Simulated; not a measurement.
Runs of the program on BaCoSO. It takes space group Cmcm (No. 63, orthorhombic). Conventional cell: a = 4.035 Å, b = 12.914 Å, c = 6.180 Å, α = 90.00°, β = 90.00°, γ = 90.00°. Around Ba (site symmetry m2m) lie 4 O at 2.93 Å and 4 S at 3.24 to 3.25 Å and 2 Co at 3.36 Å. Around Co (site symmetry m2m) lie 2 O at 1.97 Å. S (site symmetry m2m) has 2 Co at 2.37 Å as nearest neighbours. O (site symmetry 2/m) has 2 Co at 1.97 Å as nearest neighbours. The cell is a database's computed one.

| spin | fixed moment (μB) | pressure (GPa) | moment (μB) | largest force (eV/Å) |
| --- | --- | --- | --- | --- |
| collinear, ferromagnetic start | 6.0 | (a) | 6.00 | 0.45 |
| collinear, ferromagnetic start | 1.0 | -7.3 | 1.00 | (b) |
| collinear, program default start | 0.0 | -7.4 | 0.00 | (c) |
| collinear, ferromagnetic start | 8.0 | -2.0 | 8.00 | 0.79 |
| collinear, ferromagnetic start | 4.0 | -5.8 | 4.00 | 0.87 |

Alike in all rows: task single point; level PBE; potentials or basis built-in PAW; cell as given; k mesh 6 × 6 × 4; cutoff (eV) 420; smearing fermi-dirac 0.05 eV.

Question: Fill in the values left out.

Answer: (a) -3.6; (b) 1.24; (c) 1.29.

Caveats: the total moment is fixed, so each spin has its own Fermi level; the thresholds are loose for stress; forces of over 1 eV/Å show positions far from the minimum, so gaps and moduli don't describe the material at rest (some runs).

Timing: 5 timed runs behind this (PBE single point; inputs of 8 atoms) took 10 to 24 s of wall time each (median 22 s), on 4 threads of Arm Neoverse V1. Launch command: `dft run input.yaml --threads 4 --pin off --max-ram 11264MiB --backend cpu --events-out ev --progress --plain --runs-dir out`. The hosts were shared with other jobs. The program was a development build.
